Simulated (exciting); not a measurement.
**Fitting the PBEsol energy curve of LuAs**

Symmetry: Fm-3m, No. 225, cubic system. The conventional cell has a = 5.676 Å, b = 5.676 Å, c = 5.676 Å, α = 90.00°, β = 90.00°, γ = 90.00°. Lu (site symmetry m-3m) has 6 As at 2.84 Å as nearest neighbours. As (site symmetry m-3m) is surrounded by 6 Lu at 2.84 Å.

The cell is a database's computed one, not the measured one.

The cell was scaled at fixed shape and fractions and run with exciting, all-electron LAPW+lo, shipped species files, valence relativity iora*; PBEsol, k mesh 8 × 8 × 8 on the cell of 2 atoms, fermi-dirac occupations of 0.05 eV, no spin polarisation, no spin-orbit coupling. Energies are those that the program minimises, any entropy of the smearing included. For a metal such a mesh isn't converged to the digits shown.

| V (Å³/atom) | energy over the lowest row (meV/atom) |
| --- | --- |
| 21.4908 | 4.32 |
| 21.9481 | 0.00 |
| 22.4053 | ? |
| 22.8626 | 6.77 |
| 23.3198 | 16.68 |
| 23.7771 | 30.59 |
| 24.2343 | 47.99 |

Question: Fit the third-order Birch-Murnaghan form, give V0, B0 and B′, and predict the energy left open.

Answer: With y = (V0/V)^(2/3), E = E0 + (9 V0 B0/16) [(y - 1)³ B′ + (y - 1)² (6 - 4y)]. Least squares through the rows shown give V0 = 22.0866 Å³/atom, E0 = -0.20 meV, B0 = 86.05 GPa (1 eV/Å³ = 160.218 GPa) and B′ = 3.89, with a largest miss of 0.05 meV. At V = 22.4053 the form with these constants gives 1.01 meV; the run gave 1.02 meV an atom.
